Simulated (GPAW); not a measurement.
# TaSe2 (P-3m1) in GPAW: further runs

The runs below take TaSe2 through Fermi surface, band structure, with mBEEF, r2SCAN.

Everything below comes from runs of GPAW 26.7.0. Logs are shortened: lines on timing, memory, paths and dates and some standing lists are left out, and cuts for length are marked. The log counts tension as positive stress, the text compression.

**1. Starting point**

It takes space group P-3m1 (No. 164, trigonal). The conventional cell has a = 3.510 Å, b = 3.510 Å, c = 6.600 Å, α = 90.00°, β = 90.00°, γ = 120.00°. Ta (site symmetry -3m) has 6 Se at 2.60 Å as nearest neighbours. Around Se (site symmetry 3m) lie 3 Ta at 2.60 Å.

The cell is a database's computed one.

**2. Fermi surface, mBEEF**

run.py reads:

```python
import json
import numpy as np
from ase.dft.bandgap import bandgap
from ase.io import read, write
from ase.units import GPa
from gpaw import GPAW, PW

atoms = read('TaSe2.xyz')

calc = GPAW(mode=PW(600),
            xc='mBEEF',
            kpts={'size': (9, 9, 4), 'gamma': True},
            occupations={'name': 'fermi-dirac', 'width': 0.05},
            setups={'Ta': '5'},
            nbands=-13,
            convergence={'density': 1e-05, 'energy': 1e-05},
            maxiter=150,
            txt='gpaw.txt')
atoms.calc = calc
energy = atoms.get_potential_energy()
forces = atoms.get_forces()
stress = atoms.get_stress()
calc.write('gs.gpw')
write('result.traj', atoms)
print(f'Energy: {energy:.6f} eV')
print('Forces (eV/A):')
print(forces.round(4))
print('Stress (GPa):', (stress / GPa).round(3))
print('Fermi level:', round(calc.get_fermi_level(), 4), 'eV')
print(f'Gap: {bandgap(calc)[0]:.4f} eV, direct: {bandgap(calc, direct=True)[0]:.4f} eV')

size = (14, 14, 6)
dense = calc.fixed_density(kpts={'size': size, 'gamma': True}, update_fermi_level=True,
                           convergence={'bands': 'CBM+2.0', 'eigenstates': 1e-7}, txt='dense.txt')
ef = dense.get_fermi_level()
index = np.round(dense.get_bz_k_points() * size).astype(int) % size
recip = 2 * np.pi * atoms.cell.reciprocal()
sheets = []
for s, e_kn in enumerate(dense.eigenvalues()):
    for n in range(e_kn.shape[1] - 2):
        if e_kn[:, n].min() < ef < e_kn[:, n].max():
            e = np.empty(size)
            e[tuple(index.T)] = e_kn[dense.get_bz_to_ibz_map(), n] - ef
            de = np.array([(np.roll(e, -1, c) - np.roll(e, 1, c)) * size[c] / 2 for c in range(3)])
            v = np.linalg.norm(np.einsum('vc,cxyz->vxyz', np.linalg.inv(recip), de), axis=0)
            w = np.exp(-(e / 0.1)**2) / (0.1 * np.pi**0.5)
            sheets.append({'spin': s, 'band': n, 'filled': (e < 0).mean(), 'dos': w.mean(), 'bottom': e.min(), 'top': e.max(),
                           'velocity': (w * v).sum() / w.sum() * 1.519267e5, 'slice': e[:, :, 0].round(3).tolist()})
            print(f'spin {s} band {n}: filled share {sheets[-1]["filled"]:.3f}, from {e.min():.3f} to {e.max():.3f} eV,',
                  f'{w.mean():.3f} states/eV, mean velocity {sheets[-1]["velocity"]:.3e} m/s')
print('Fermi level on the dense mesh:', round(ef, 4), 'eV,', len(sheets), 'sheets')
json.dump({'ef': ef, 'sheets': sheets}, open('fermi.json', 'w'))
```

TaSe2.xyz reads:

```xyz
3
Lattice="3.5098476785 0.0000000000 0.0000000000 -1.7549238393 3.0396172530 0.0000000000 0.0000000000 0.0000000000 6.5995988500" Properties=species:S:1:pos:R:3 pbc="T T T"
Ta     0.0000000000      0.0000000000      0.0000000000
Se    -0.0000000002      2.0264115021      1.6275090555
Se     1.7549238394      1.0132057509      4.9720897945
```

Potentials or basis: GPAW PAW data sets (gpaw-data 1.2.1), other valence, pw.

Run with:

```sh
OMP_NUM_THREADS=1 python run.py
```

gpaw.txt:

```text
__  _  _
 | _ |_)|_||  |
 |__||  | ||/\| - 26.7.0

Input parameters:
  mode=PW(ecut=600.0),
  convergence={'density': 1e-05, 'energy': 1e-05},
  kpts=MonkhorstPack(size=(9, 9, 4), gamma=True),
  maxiter=150,
  nbands=-13,
  occupations=Occupations(name='fermi-dirac', width=0.05),
  setups={'Ta': '5'},
  xc=XC(name='mBEEF')

Diagonalizing LCAO Hamiltonian
Converting LCAO to pw mode

            Se

         Se

       Ta

Atoms  # Å, Bohr magnetons
|   | symbol |         x |        y |        z |    initial magnetic moments |
|---|--------|-----------|----------|----------|-----------------------------|
| 0 |     Ta |  0.000000 | 0.000000 | 0.000000 | ( 0.0000,  0.0000,  0.0000) |
| 1 |     Se | -0.000000 | 2.026412 | 1.627509 | ( 0.0000,  0.0000,  0.0000) |
| 2 |     Se |  1.754924 | 1.013206 | 4.972090 | ( 0.0000,  0.0000,  0.0000) |

Unit cell  # Å
| periodic |         x |        y |        z |  lengths |     angles |
|----------|-----------|----------|----------|----------|------------|
|      yes |  3.509848 | 0.000000 | 0.000000 | 3.509848 |  90.000000 |
|      yes | -1.754924 | 3.039617 | 0.000000 | 3.509848 |  90.000000 |
|      yes |  0.000000 | 0.000000 | 6.599599 | 6.599599 | 120.000000 |

Number of symmetries: 12
Symmetry operations  # r_c * U_cc + t_c -> r_c
|    | kind |            matrix            |
|----|------|------------------------------|
|  0 |  σ   |  1, 1, 0,  0,-1, 0,  0, 0, 1 |
|  1 |  S6  |  1, 1, 0, -1, 0, 0,  0, 0,-1 |
|  2 |  E   |  1, 0, 0,  0, 1, 0,  0, 0, 1 |
|  3 |  C2  |  1, 0, 0, -1,-1, 0,  0, 0,-1 |
|  4 |  C2  |  0, 1, 0,  1, 0, 0,  0, 0,-1 |
|  5 |  C3  |  0, 1, 0, -1,-1, 0,  0, 0, 1 |
|  6 |  S6  |  0,-1, 0,  1, 1, 0,  0, 0,-1 |
|  7 |  σ   |  0,-1, 0, -1, 0, 0,  0, 0, 1 |
|  8 |  σ   | -1, 0, 0,  1, 1, 0,  0, 0, 1 |
|  9 |  i   | -1, 0, 0,  0,-1, 0,  0, 0,-1 |
| 10 |  C3  | -1,-1, 0,  1, 0, 0,  0, 0, 1 |
| 11 |  C2  | -1,-1, 0,  0, 1, 0,  0, 0,-1 |

BZ-sampling:
  Number of BZ points: 324
  Number of IBZ points: 43

  Monkhorst-Pack size: [9, 9, 4]
  Monkhorst-Pack shift: [0.0, 0.0, 0.125]

K-points  # in reciprocal-cell coordinates
|     |                                coordinates |     weight |
|-----|--------------------------------------------|------------|
|   0 | (  0.00000000,   0.00000000,   0.00000000) | 0.00308642 |
|   1 | (  0.00000000,   0.00000000,   0.25000000) | 0.00617284 |
|   2 | (  0.00000000,   0.00000000,   0.50000000) | 0.00308642 |
|   3 | (  0.11111111,   0.00000000,  -0.25000000) | 0.01851852 |
|   4 | (  0.11111111,   0.00000000,   0.00000000) | 0.01851852 |
|   5 | (  0.11111111,   0.00000000,   0.25000000) | 0.01851852 |
|   6 | (  0.11111111,   0.00000000,   0.50000000) | 0.01851852 |
|   7 | (  0.22222222,  -0.11111111,   0.00000000) | 0.01851852 |
|   8 | (  0.22222222,  -0.11111111,   0.25000000) | 0.03703704 |
|   9 | (  0.22222222,  -0.11111111,   0.50000000) | 0.01851852 |
| ... |                                            |            |
|  42 | (  0.44444444,   0.44444444,   0.50000000) | 0.01851852 |

Plane wave coefficients: 2370
Cutoff: 600.0 eV

Spin-components: 1 (collinear spins)
Bands:           21
Projectors:      16
Spin-degeneracy: 2
Datatype:        complex128

Parallelization:
  kpt:    1
  domain: 1
  band:   1

Density:
  Valence electrons: 17.0
  Components: 1
  Grid points: [20 20 40]
  Charge: 0.0  # |e|

Potential:
  Grid points: [20 20 40]

species:
  Ta:
    name:    Tantalum
    Z:       73.0
    valence: 5
    core:    68
    charge:  0.0  # [|e|]
    compensation charges:
      type: gauss
      rc: 0.47  # [Å]
      lmax: 2
    cutoffs:
      filter: 2.63  # [Å]
      core: 3.60  # [Å]
    projectors
    | kind |    occ | energy [eV] | rcut [Å] |
    |------|--------|-------------|----------|
    |   6s |  2.000 |      -5.429 |    1.482 |
    |   6p |  0.000 |      -1.396 |    1.482 |
    |   5d |  3.000 |      -3.603 |    1.482 |
    |    s |        |      21.783 |    1.482 |
    |    p |        |      25.815 |    1.482 |
    |    d |        |      23.609 |    1.482 |

    Using partial waves for Ta as LCAO basis

  Se:
    name:    Selenium
    Z:       34.0
    valence: 6
    core:    28
    charge:  0.0  # [|e|]
    compensation charges:
      type: gauss
      rc: 0.27  # [Å]
      lmax: 2
    cutoffs:
      filter: 1.77  # [Å]
      core: 2.67  # [Å]
    projectors
    | kind |    occ | energy [eV] | rcut [Å] |
    |------|--------|-------------|----------|
    |   4s |  2.000 |     -17.277 |    0.847 |
    |   4p |  4.000 |      -6.512 |    1.005 |
    |    s |        |       9.935 |    0.847 |
    |    p |        |      20.699 |    1.005 |
    |    d |        |       0.000 |    0.847 |

    Using partial waves for Se as LCAO basis

Reference energy: -556379.505661  # eV

eigensolver:
  PPCG
  Converge bands: occupied
  niter=2

density mixing:
  MSR1-Mixer
  Pratt-step length: 0.05
  Maximum mixing coefficient: 0.75
  Old densities: 10
  SVD Regularization: 0.005
  Good broyden scale: 1.0
  Trust region scale: 1.0
  Backstep threshold: 4.0
  History deletion threshold: 6.0
  Fourier metric: weight=20.0, sigma=0.015

occupation numbers:
  Fermi-Dirac:
    width: 0.0500  # eV

poisson solver:
  ecut: 4800.0  # eV

xc functional:
  name: mBEEF with 2 nearest neighbor stencil

convergence criteria:
- Maximum integral of absolute [dens]ity change: 1e-05 electrons / valence electron
- Maximum [total energy] change in last 3 cyles: 1e-05 eV / valence electron
- Maximum integral of absolute [eigenst]ate change: 4e-08 eV^2 / valence electron
maximum number of iterations: 150

SCF iterations
|iter     | |      energy | eigst |  dens |
|---------|-|-------------|-------|-------|
|iter:   1| | -434.692337 | -0.18 |       |
|iter:   2| | -428.212472 | -1.07 | -1.00 |
|iter:   3| | -428.203641 | -1.96 | -1.06 |
|iter:   4| | -428.192004 | -1.88 | -1.17 |
|iter:   5| | -428.224223 | -2.24 | -1.44 |
|iter:   6| | -428.247806 | -2.86 | -1.87 |
|iter:   7| | -428.247261 | -3.62 | -2.02 |
|iter:   8| | -428.245947 | -4.60 | -2.20 |
|iter:   9| | -428.245600 | -4.87 | -2.43 |
|iter:  10| | -428.245632 | -5.24 | -2.84 |
|iter:  11| | -428.245651c| -6.23 | -3.59 |
|iter:  12| | -428.245654c| -7.31 | -4.30 |
|iter:  13| | -428.245654c| -7.46c| -4.98 |
|iter:  14| | -428.245654c| -8.34c| -5.41c|

Converged in 14 steps
Energy contributions relative to reference atoms: (reference = -556379.505661)

Energy contributions:
  Kinetic:          35.067950
  Coulomb:         -35.129837
  Zero:              0.156419
  External:          0.000000
  Xc:             -428.331709
  Entropy:          -0.016955
  Spinorbit:         0.000000
  ----------------------------
  Free energy:    -428.254131
  Extrapolated:   -428.245654

dipole moment: (-5.103310, -8.839192, -19.191601)  # |e|*Ang

Fermi level: 6.222
Eigenvalues  # (at kpt = [0.000, 0.000, 0.000])
| band index |      eig [eV] | occ [0-2] |
|------------|---------------|-----------|
|          0 |        -8.999 |     2.000 |
|          1 |        -7.650 |     2.000 |
|          2 |        -0.312 |     2.000 |
|          3 |         2.798 |     2.000 |
|          4 |         2.800 |     2.000 |
|          5 |         4.755 |     2.000 |
[... 8 lines left out ...]
|         14 |        12.006 |     0.000 |
|         15 |        15.889 |     0.000 |
|        ... |               |           |
|         20 |        20.066 |     0.000 |

No gap
No difference between direct/indirect transitions

Forces  # eV/Ang
|        x |        y |        z |
|----------|----------|----------|
|  0.00000 | -0.00000 |  0.00000 |  # Ta   0
|  0.00000 |  0.00000 | -0.22950 |  # Se   1
| -0.00000 | -0.00000 |  0.22950 |  # Se   2

Stress tensor  # eV/Ang^3
|        x |        y |        z |
|----------|----------|----------|
| 0.009738 | 0.000000 | 0.000000 |
| 0.000000 | 0.009738 | 0.000000 |
| 0.000000 | 0.000000 | 0.001967 |

# Writing to gs.gpw (mode='')
```

It took 3.8 min on 1 thread of Arm Neoverse V2, shared host; peak memory 0.54 GiB.

Results:

- Free energy: -428.2541 eV
- Pressure: -1.1 GPa
- Largest force: 0.229 eV/Å
- Band gap on the k mesh: none (metal or under the smearing width)

Forces in eV/Å, atoms in the order of the input:
```
Ta   0.000  0.000  0.000
Se   0.000  0.000 -0.229
Se   0.000  0.000  0.229
```

Levels at points of the mesh, in eV from the Fermi level:
```tsv
k point	band 7	band 8	band 9	band 10	band 11	band 12
(0.00, 0.00, 0.00)	-0.23	-0.23	0.00	0.14	0.15	3.97
(0.00, 0.00, 0.50)	-0.32	-0.32	0.14	0.14	0.68	4.18
```

Caveat: the PAW data sets were made with another functional, which shifts forces and pressure a little. Spin-orbit coupling is left out, which matters for the levels of Ta.

**3. Band structure, r2SCAN, spin-orbit coupling, no magnetisation**

run.py reads:

```python
import numpy as np
from ase.dft.bandgap import bandgap
from ase.io import read, write
from ase.units import Bohr, GPa
from gpaw import GPAW, PW
from gpaw.elf import elf_from_dft_calculation
from gpaw.spinorbit import soc_eigenstates

atoms = read('TaSe2.xyz')

calc = GPAW(mode=PW(600),
            xc='MGGA_X_R2SCAN+MGGA_C_R2SCAN',
            kpts={'size': (7, 7, 3), 'gamma': True},
            occupations={'name': 'fermi-dirac', 'width': 0.05},
            nbands=25,
            convergence={'density': 1e-05, 'energy': 1e-05},
            maxiter=150,
            txt='gpaw.txt')
atoms.calc = calc
energy = atoms.get_potential_energy()
forces = atoms.get_forces()
stress = atoms.get_stress()
calc.write('gs.gpw')
write('result.traj', atoms)
print(f'Energy: {energy:.6f} eV')
print('Forces (eV/A):')
print(forces.round(4))
print('Stress (GPa):', (stress / GPa).round(3))
print('Fermi level:', round(calc.get_fermi_level(), 4), 'eV')
print(f'Gap: {bandgap(calc)[0]:.4f} eV, direct: {bandgap(calc, direct=True)[0]:.4f} eV')

# fields on the real-space grid
write('density.cube', atoms, data=calc.get_pseudo_density() * Bohr**3)
write('potential.cube', atoms, data=calc.get_electrostatic_potential())
write('elf.cube', atoms, data=elf_from_dft_calculation(calc).data)

path = atoms.cell.bandpath('GMKGALHA,LM,KH', npoints=80, eps=1e-4)
bs_calc = calc.fixed_density(kpts=path, symmetry='off', nbands=41,
                             convergence={'bands': 'CBM+6.0', 'eigenstates': 1e-6}, txt='bands.txt')
bs = bs_calc.band_structure()
bs.write('bs.json')
print(f'Gap on the path: {bandgap(bs_calc)[0]:.4f} eV')

soc = soc_eigenstates(bs_calc, theta=90, phi=0, ignore_xc_potential=True)
np.savetxt('soc_bands.dat', soc.eigenvalues(), fmt='%.4f')
mesh = soc_eigenstates('gs.gpw', theta=90, phi=0, ignore_xc_potential=True)
np.savetxt('soc_mesh.dat', mesh.eigenvalues(), fmt='%.4f')
print('Fermi level with spin-orbit coupling:', round(mesh.fermi_level, 4), 'eV')
```

TaSe2.xyz is that of step 2.

Potentials or basis: GPAW PAW data sets (gpaw-data 1.2.1), pw.

Run with:

```sh
OMP_NUM_THREADS=1 python run.py
```

Run time: 2.4 min. Hardware: 1 thread of Arm Neoverse V2, shared host; peak memory 0.54 GiB.

The run converged. Its results:

```
Free energy             : -51.0991 eV
Pressure                : 0.0 GPa
Largest force           : 0.044 eV/Å
Band gap along the path : none (metal or under the smearing width)
```

Forces in eV/Å, atoms in the order of the input:
```
Ta   0.000  0.000  0.000
Se   0.000  0.000  0.044
Se   0.000  0.000 -0.044
```

Stress tensor (GPa, compression positive):
```
 0.13  0.00  0.00
 0.00  0.13  0.00
 0.00  0.00 -0.27
```

Levels at the corners of the path, in eV from the Fermi level:
```csv
point,band 21,band 22,band 23,band 24,band 25,band 26,band 27,band 28,band 29,band 30
Γ,-0.51,-0.51,-0.21,-0.21,-0.17,-0.17,0.09,0.09,0.26,0.26
M,-3.38,-3.38,-1.92,-1.92,-0.91,-0.91,2.02,2.02,2.71,2.71
K,-3.68,-3.68,-3.37,-3.37,1.24,1.24,1.61,1.61,1.97,1.97
Γ,-0.51,-0.51,-0.21,-0.21,-0.17,-0.17,0.09,0.09,0.26,0.26
A,-0.65,-0.65,-0.26,-0.26,0.01,0.01,0.08,0.08,0.81,0.81
L,-2.56,-2.56,-1.69,-1.69,-1.20,-1.20,2.02,2.02,2.71,2.71
H,-3.59,-3.59,-3.57,-3.57,1.13,1.13,1.21,1.21,1.54,1.54
A,-0.65,-0.65,-0.26,-0.26,0.01,0.01,0.08,0.08,0.81,0.81
L,-2.56,-2.56,-1.69,-1.69,-1.20,-1.20,2.02,2.02,2.71,2.71
M,-3.38,-3.38,-1.92,-1.92,-0.91,-0.91,2.02,2.02,2.71,2.71
K,-3.68,-3.68,-3.37,-3.37,1.24,1.24,1.61,1.61,1.97,1.97
H,-3.59,-3.59,-3.57,-3.57,1.13,1.13,1.21,1.21,1.54,1.54
```

Caveat: spin-orbit coupling was added after a scalar SCF, so levels and gaps hold it while energy, forces, pressure and moments don't; this program's spin-orbit splittings come out too wide for heavy elements; the PAW data sets were made with another functional, which shifts forces and pressure a little.
